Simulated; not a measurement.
## O vacancy in Ta₂O₅

Level of theory: DFT PBEsol, scalar-relativistic, plane waves, PAW. (420 eV cutoff, 2×2×2 k-mesh, Gaussian smearing of 0.01 eV, no spin polarisation)

Host crystal, relaxed:

```xyz
7
Lattice="3.8394 0.0000 -0.0274 0.0000 3.8598 0.0000 -1.8645 0.0000 6.5173" Properties=species:S:1:pos:R:3 pbc="T T T"
Ta    1.0046    0.0000    5.1450
Ta    0.9702    0.0000    1.3449
O     1.0078    1.9299    5.1900
O     0.9670    1.9299    1.3000
O    -0.9105    0.0000    5.6669
O     2.8853    0.0000    0.8230
O     0.9874    0.0000    3.2450
```

Supercell of 28 atoms, rows in host cell vectors: -2 0 0; 0 2 0; 0 -1 -1. Atoms relax at the host's cell, keeping the symmetry that the supercell leaves at the site. The cell is small, so energies carry finite-size errors of tenths of an eV. The host's Kohn–Sham gap is 2.16 eV. Atoms are taken from and returned to the elements' standard states.

Spin-orbit coupling is left out, which matters for the bands and energies of heavy elements.

Defect: O vacancy set at (0.651, 0.500, 0.799) of the host cell. Before relaxation its nearest neighbours are 2 Ta at 1.93 Å.

| charge | E_f at the valence band top (eV) | moment (μB) | largest move (Å) | atoms near the site |
| --- | --- | --- | --- | --- |
| 0 | 5.71 | 0.00 | 0.21 | 2 Ta at 1.96 Å |

Timing: 4 of the runs behind this took 4.1 to 39 s of wall time each, on 1 to 4 threads of Arm Neoverse V1 or Arm Neoverse V2 (where recorded). For example: PBEsol single point (28 atoms), 8.7 s on 4 threads; PBEsol relaxation (27 atoms), 39 s on 4 threads. This isn't a like-for-like benchmark. Some machines were shared, and the program was a development build.
